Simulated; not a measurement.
TiCo:

```
Co Ti
1.0
     2.98611    0.00000    0.00000
     0.00000    2.98611    0.00000
     0.00000    0.00000    2.98611
Co Ti
1 1
Direct
  0.50000 0.50000 0.50000
  0.00000 0.00000 0.00000
```

The cell comes from a database or a generator and needn't be the stable form of this composition.

Base run:

```yaml
Program: an electronic-structure code
Functional: PBEsol
Potentials_or_basis: built-in PAW
Cutoff: "420 eV (not typed: the program's choice for these potentials)"
k_mesh: 8 × 8 × 8
Occupations: fermi-dirac, width 0.05 eV
Spin: collinear spin, ferromagnetic start
Starting_moments: "[4.0, 2.0] μB"
Fixed_moment: 6 μB
```

Its results: pressure 37.3 GPa; site moments Co +2.87; Ti +1.91 μB.

**Question.** The run is repeated on the same cell with these changes: fixed moment from 6 μB to 3.8 μB; moments at the start from [4.0, 2.0] to [2.53, 1.27]. What comes out?

**Answer.** Pressure 11.9 GPa; site moments Co +2.11; Ti +1.07 μB.

Caveats: the total moment is fixed, so each spin has its own Fermi level; the PAW data sets come from PBE, with cores solved anew for the run's functional, which leaves a small shift of forces and pressure; the thresholds are loose for stress; the pressure on the cell as given is tens of GPa (some runs).

Cost: of two timed runs behind this (PBEsol single point; inputs of 2 atoms), the shorter took 1.7 s of wall time and the longer 1.9 s, on 2 threads of Arm Neoverse V2. Launch command: `dft run input.yaml --threads 2 --pin off --max-ram 5632MiB --backend cpu --events-out ev --progress --plain --runs-dir out`. The hosts were shared with other jobs. The program was a development build.
